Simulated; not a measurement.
A plane-wave DFT run (scalar-relativistic PAW potentials unless the input names others): input and command.

```yaml
crystal:
  lattice:
    - [4.0061476406, 0.0, 0.0]
    - [-2.0030738203, 3.4694256281, 0.0]
    - [0.2649566206, 0.0, 6.6239155148]
  atoms:
    - { symbol: Zn, position: [0.0012491773, -0.0002405325, 0.9999825227] }
    - { symbol: Cd, position: [0.325369278, 0.6670120477, 0.5059088355] }
    - { symbol: S, position: [0.3392668229, 0.666064627, 0.8913043312] }
    - { symbol: S, position: [0.0007813885, 0.0004971912, 0.3548043106] }
basis:
  ecutwfc: 420
kpoints:
  mp_grid: { grid: [12, 12, 4] }
hamiltonian:
  xc: pbe
scf:
  occupations: { method: gaussian, width: 0.02 }
  max_iter: 100
output:
  forces: true
  eigenvalues: true
  stress: true
ENCUT: 400
```

```bash
dft run input.yaml --threads 1 --pin off --max-ram 2560MiB --backend cpu --events-out ev --progress --plain --runs-dir out
```

What is wrong with this input?

The program refuses it, because of a keyword of another program (ENCUT: not typed → 400). Without that key it is accepted.

Abridged log:
```
Error: YAML parse error: error: line 24 column 1: unknown field `ENCUT`, expected one of crystal, accuracy, basis, kpoints, hamiltonian, magnetization, projection, total_charge, correlation, batch, efield, external_charges, scf, relax, neb, saddle, md, ramp, phonons, dielectric, real_time, elastic, magnetic_configurations, gw, evaluate, workflow, output, checkpoint, execution
  --> <input>:24:1
   |
22 |   eigenvalues: true
23 |   stress: true
24 | ENCUT: 400
   | ^ unknown field `ENCUT`, expected one of crystal, accuracy, basis, kpoints, hamiltonian, magnetization, projection, total_charge, correlation, batch, efield, external_charges, scf, relax, neb, saddle, md, ramp, phonons, dielectric, real_time, elastic, magnetic_configurations, gw, evaluate, workflow, output, checkpoint, execution
```